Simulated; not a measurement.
# Sr₂Bi₂O₅ — ¹⁷O NMR of the central transition

Cell: a computed structure from the Materials Project (it need not be an observed phase).

Space group P2_1/m (No. 11); a = 7.4060, b = 6.2075, c = 7.6769 Å, β = 104.59°.

| site | Wyckoff | site symmetry | x | y | z |
| --- | --- | --- | --- | --- | --- |
| Sr1 | 2e | m | 0.6049 | 0.2500 | 0.6493 |
| Sr3 | 2e | m | 0.6313 | 0.2500 | 0.1576 |
| Bi5 | 2e | m | 0.1130 | 0.2500 | 0.5363 |
| Bi7 | 2e | m | 0.1292 | 0.2500 | 0.0240 |
| O9 | 2e | m | 0.9897 | 0.7500 | 0.7495 |
| O10 | 4f | 1 | 0.3118 | 0.4905 | 0.5717 |
| O15 | 4f | 1 | 0.3262 | 0.0094 | 0.0905 |

One atom of each set is listed.

Level of theory: DFT, r2SCAN, plane waves and PAW, scalar-relativistic, 500 eV cutoff, Γ-centred 3×4×3 k-points, Fermi–Dirac smearing 0.02 eV.

¹⁷O has I = 5/2 and Q = -25.58 mb (Pyykkö 2018); at 16.4 T its Larmor frequency is ν₀ = 94.7 MHz. Only the quadrupole interaction is simulated: positions count from each site's isotropic chemical shift, and J coupling is left out, as are shift anisotropy and dipolar coupling, which fast spinning averages.

Simulated pattern of one O site (fast magic-angle spinning, Gaussian broadening 0.2 kHz):

(offset (kHz), height): (-5.368, 0), (-5.138, 5), (-4.908, 8), (-4.678, 9), (-4.448, 9), (-4.217, 9), (-3.987, 10), (-3.757, 20), (-3.527, 40), (-3.297, 48), (-3.066, 72), (-2.836, 92), (-2.606, 71), (-2.376, 64), (-2.146, 62), (-1.916, 63), (-1.685, 68), (-1.455, 83), (-1.225, 100), (-0.995, 75), (-0.765, 62), (-0.534, 53), (-0.304, 19), (-0.074, 0)

**Question.** Which |C_Q| and η does the pattern imply?

**Answer.** The pattern spans 4.82 kHz before broadening and its centre of gravity is at -2.10 kHz, which fixes P_Q; the places of the horns and steps fix η. That gives P_Q = 5.75 MHz, |C_Q| = 5.66 MHz and η = 0.32, the values that the calculation gives site O9 (2 Bi at 2.13–2.14 Å, angle 136°; also 1 Sr at 2.72 Å). The other sites have |C_Q| = 4.79, 4.94 MHz. The sign of C_Q can't be read from the pattern.

At O9 V_zz runs parallel to the line that joins its two neighbours (within 1°).

The largest force is 0.4 eV/Å, so the atoms aren't at the calculated equilibrium and relaxing them would move these values. Without spin–orbit coupling the gradients at and beside Bi can be off by some per cent, at some sites by more.

Hardware: 1 thread of Arm Neoverse V2 (aarch64; 28 cores open to the job, memory cap 2.5 GiB, no GPU), a shared host with a load of 0.7 a core. Wall time 2.4 min, CPU time 2.4 min, peak memory 1.5 GiB.
